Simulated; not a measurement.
Write the native input for the program that does the following.

* Task: band structure
* Functional: PBEsol
* Dispersion: D3(BJ)-ATM
* Potentials or basis: built-in PAW earlier set
* Cutoff: 620 eV
* Density cutoff: 2480 eV
* k mesh: 8 × 8 × 4
* Occupations: gaussian, width 0.05 eV
* Spin: no spin polarisation
* Path: [["G", "M", "K", "G", "A", "L", "H", "A"], ["L", "M"], ["K", "H"]]
* Points for each segment of the path: 14

HfTe2:

```xyz
3
Lattice="3.9924 0.0000 0.0000 -1.9962 3.4575 0.0000 0.0000 0.0000 7.0324" Properties=species:S:1:pos:R:3 pbc="T T T"
Hf    0.0000    0.0000    0.0000
Te    1.9962    1.1525    5.2933
Te    0.0000    2.3050    1.7391
```

The cell is a database's computed one.

The input as run:

input.yaml

```yaml
crystal:
  lattice:
    - [3.9924001523, 0.0, 0.0]
    - [-1.9962000762, 3.457519954, 0.0]
    - [0.0, 0.0, 7.03236271]
  atoms:
    - { symbol: Hf, position: [0.0, 0.0, 0.0] }
    - { symbol: Te, position: [0.6666666667, 0.3333333333, 0.75269935] }
    - { symbol: Te, position: [0.3333333333, 0.6666666667, 0.24730065] }
hamiltonian:
  xc: pbesol
  pseudopotentials: { kind: paw, level: accurate }
  dispersion: d3bjatm
kpoints:
  mp_grid: { grid: [8, 8, 4] }
  band_path:
    path:
      - [[0.0, 0.0, 0.0], [0.5, 0.0, 0.0], [0.3333333333, 0.3333333333, 0.0], [0.0, 0.0, 0.0], [0.0, 0.0, 0.5], [0.5, 0.0, 0.5], [0.3333333333, 0.3333333333, 0.5], [0.0, 0.0, 0.5]]
      - [[0.5, 0.0, 0.5], [0.5, 0.0, 0.0]]
      - [[0.3333333333, 0.3333333333, 0.0], [0.3333333333, 0.3333333333, 0.5]]
    npoints: 14
scf:
  occupations: { method: gaussian, width: 0.05 }
  n_extra_bands: 7
output:
  forces: true
  stress: true
  eigenvalues: true
  fatbands: false
  write_density: true
  write_potential: true
  elf: true
  volumetric_format: npy
```

Potentials or basis: built-in PAW earlier set.

Run with:

```sh
$ dft run input.yaml --threads 2 --pin off --max-ram 5120MiB --backend cpu --events-out ev --progress --plain --runs-dir out
```

It gave:

| Item | Value |
| --- | --- |
| Pressure | -3.8 GPa |
| Largest force | 0.008 eV/Å |
| Band gap on the k mesh | none (metal or under the smearing width) |

Caveat: spin-orbit coupling is left out, which moves the levels of the heavy elements; the PAW data sets come from PBE, with cores solved anew for the run's functional, which leaves a small shift of forces and pressure.

It took 16 s on 2 threads of Arm Neoverse V2, on a shared host, peak memory 0.72 GiB.
